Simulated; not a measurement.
# CsCdCl₃ — ³⁵Cl NMR of the central transition

Cell: an entry of the Crystallography Open Database (COD).

Space group P6_3/mmc (No. 194); a = 7.4180, c = 18.3900 Å, γ = 120.00°.

| site | Wyckoff | site symmetry | x | y | z |
| --- | --- | --- | --- | --- | --- |
| Cs1 | 4f | 3m. | 0.3333 | 0.6667 | 0.0910 |
| Cs5 | 2b | -6m2 | 0.0000 | 0.0000 | 0.2500 |
| Cd7 | 4f | 3m. | 0.3333 | 0.6667 | 0.8380 |
| Cd11 | 2a | -3m. | 0.0000 | 0.0000 | 0.0000 |
| Cl13 | 6h | mm2 | 0.5090 | 0.0180 | 0.2500 |
| Cl19 | 12k | .m. | 0.8340 | 0.6680 | 0.0838 |

One atom of each set is listed.

The numbers come from a DFT calculation (PBE, plane waves and PAW, scalar-relativistic, 420 eV cutoff, Γ-centred 5×5×2 k-points, Fermi–Dirac smearing 0.02 eV).

³⁵Cl has I = 3/2 and Q = -81.12 mb (Pyykkö 2018); at 28.2 T its Larmor frequency is ν₀ = 117.8 MHz. Only the quadrupole interaction is simulated: positions count from each site's isotropic chemical shift, and shift anisotropy, dipolar and J coupling are left out.

**Question.** What does the ³⁵Cl spectrum (static powder) show for each site?

**Answer.** 

```csv
site,first shell,C_Q (MHz),η,P_Q (MHz),δ_QIS (ppm),breadth (kHz)
Cl13,"2 Cd at 2.59 Å, angle 77°",14.6,0.15,14.6,-386,267
Cl19,"2 Cd at 2.59–2.63 Å, angle 178°",-27.1,0.02,27.1,-1321,824
```

δ_QIS = −(ν_Q²/30ν₀²)[I(I+1) − 3/4](1 + η²/3) × 10⁶ ppm with ν_Q = 3|C_Q|/[2I(2I−1)]; it falls as 1/B₀² in ppm, and the breadth as 1/B₀ in kHz.

At Cl13 V_zz stands upright on the plane of its two bonds (within 1°). At Cl19 V_zz points along the line of its two bonds (within 1°).

The largest force is 0.6 eV/Å, so the atoms aren't at the calculated equilibrium and relaxing them would move these values. Without spin–orbit coupling (the program notes it for Cd) the gradients can shift by some per cent, and by up to a factor of two, as the program warns.

Cost: the run behind this (30 atoms in its input) took 2.9 min (wall time) on one thread of Intel Xeon Platinum 8488C (Sapphire Rapids). Launch command: `dft run input.yaml --threads 1 --pin off --max-ram 3072MiB --backend cpu --events-out ev --progress --plain --runs-dir out`. The host was shared with other jobs. The program was a development build.
